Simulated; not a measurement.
## ZrS2: S vacancy

Computed with DFT PBE, scalar-relativistic, plane waves, PAW. (420 eV cutoff, 2×2×2 k-mesh, shifted by half a step, Gaussian smearing of 0.01 eV, collinear spin in charge +1 alone)

Host crystal, relaxed:

```
Zr S
1.0
     3.68521    0.00000    0.00000
    -1.84260    3.19148    0.00000
     0.00000    0.00000    6.75791
Zr S
1 2
Direct
  0.00000 0.00000 0.00000
  0.66667 0.33333 0.78568
  0.33333 0.66667 0.21432
```

Supercell of 48 atoms, rows in host cell vectors: -3 -2 1; 1 -2 -1; 3 2 1. Atoms relax at the host's cell, keeping the symmetry that the supercell leaves at the site. The cell is small, so energies carry finite-size errors of tenths of an eV. The host's Kohn–Sham gap is 1.14 eV. Atoms are taken from and returned to the elements' standard states. Charged cells are corrected for image charges with the computed static dielectric tensor (mean 36.6) and aligned with the host's potential at far atoms (alignment terms reach 0.34 eV; the program doubts the alignment in some charges, where it is up to 0.34 eV). No band-filling term is added, and the Fermi level counts from the host's valence band top.

Defect: S vacancy set at (0.667, 0.333, 0.786) of the host cell. Before relaxation its nearest neighbours are 3 Zr at 2.57 Å.

```tsv
charge	E_f at the valence band top (eV)	over the neutral state (eV)	moment (μB)	largest move (Å)	atoms near the site
+2	0.52	-2.19	0.00	0.47	2 Zr at 3.00 Å, 1 Zr at 3.01 Å
+1	1.53	-1.18	0.50	0.46	2 Zr at 2.99 Å, 1 Zr at 3.00 Å
0	2.71	0.00	0.00	0.45	2 Zr at 2.99 Å, 1 Zr at 3.00 Å
```

Among the charges computed the stable one is +2 at the valence band top, changing to +1 at 1.01 eV. In charge 0 the extra carrier would gain by moving to a band edge of the host, so it isn't bound in the gap. In charge +1, 0 the cell has partly filled bands: a level of the defect may be part filled, the carrier may sit in the host's bands, or levels may cross between the k points, so transitions that involve it are doubtful. Without the alignment that the program doubts, the level (+1/0) would lie at 1.03 eV, inside the gap, so these runs don't decide whether the defect changes charge there. Fractional moments come from partly filled bands of the small cell.

Timing: 5 of the runs behind this (inputs of 2 to 48 atoms) took 11 s to 9.8 min of wall time each (median 25 s), on 1 to 10 threads of various Arm Neoverse and Intel Xeon processors (where recorded). Of these: PBE single point (48 atoms), 25 s on 4 threads; PBE relaxation (2 runs, 47 atoms), 5.8 to 9.8 min each on 4 threads. Launch command of the longest: `dft run input.yaml --threads 4 --pin off --max-ram 10240MiB --backend cpu --events-out ev --progress --plain --runs-dir out`. The times give a sense of scale, and aren't a controlled comparison. Some machines were shared, and the program was a development build.
